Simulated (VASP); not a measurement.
# Transport in the constant relaxation-time approximation for 6 compounds in the zincblende structure

PBE, Boltzmann transport, constant relaxation time, VASP 6.6.1. Variation: as recommended. Cutoff, mesh and other numerical settings are chosen for each system.

| System | k mesh | Electron mobility at 300 K (cm²/(V s)) | Hole mobility at 300 K (cm²/(V s)) | Electrons less holes for that mobility (10^18 cm⁻³) | Holes less electrons for that mobility (10^18 cm⁻³) |
|---|---|---|---|---|---|
| BAs | 7 × 7 × 7 | 67 | 64 | 10.00 | 10.00 |
| AlAs | 6 × 6 × 6 | 60 | 38 | 10.00 | 10.00 |
| GaAs | 6 × 6 × 6 | 352 | 55 | 1.00 | 1.00 |
| ZnSe | 6 × 6 × 6 | 206 | 28 | 1.00 | 1.00 |
| BeTe | 6 × 6 × 6 | 56 | 50 | 1.00 | 1.00 |
| CdTe | 5 × 5 × 5 | 186 | 36 | 10.00 | 10.00 |

Limits: Conductivity, mobility and heat conductivity scale with the typed relaxation time, here the same at all temperatures, so the change of scattering with temperature is missing; convergence in the dense mesh isn't shown: a finer one can change the values by tens of percent, and electrons in a sharp valley severalfold; spin-orbit coupling is left out, which matters most with heavy elements.

## Input for GaAs

INCAR:
```
ALGO = Normal
EDIFF = 1E-8
EFERMI = MIDGAP
ELPH_FERMI_NEDOS = 2001
ELPH_ISMEAR = -24
ELPH_MODE = TRANSPORT
ELPH_SCATTERING_APPROX = CRTA
ELPH_SELFEN_CARRIER_DEN = -1e20 -1e19 -1e18 -1e17 1e17 1e18 1e19 1e20
ELPH_SELFEN_TEMPS = 300 500 700 900
ENCUT = 380
GGA = PE
ISMEAR = 0
KPAR = 4
LASPH = True
LCHARG = False
LREAL = False
LWAVE = False
NELM = 100
PREC = Accurate
SIGMA = 0.01
TRANSPORT_NEDOS = 2001
TRANSPORT_RELAXATION_TIME = 1E-14
```

KPOINTS:
```
k-points
0
Gamma
  6 6 6
```

KPOINTS_ELPH:
```
Automatic mesh
0
Gamma
  33 33 33
  0 0 0
```

POSCAR:
```
GaAs
1.0
    0.0000000000      2.8268500000      2.8268500000
    2.8268500000      0.0000000000      2.8268500000
    2.8268500000      2.8268500000      0.0000000000
As Ga
1 1
Direct
    0.7500000000      0.7500000000      0.7500000000
    0.0000000000      0.0000000000      0.0000000000
```

Commands:
```
cat potpaw_PBE.64/As/POTCAR potpaw_PBE.64/Ga_d/POTCAR > POTCAR
mpirun -np 4 vasp_std > vasp.out
```

Time and hardware: 6 timed runs behind this (inputs of 2 atoms) took 48 s to 3.2 min of wall time each (median 96 s), on 4 MPI ranks of various AMD EPYC and Intel Xeon processors. The hosts were shared, so the times are rough.
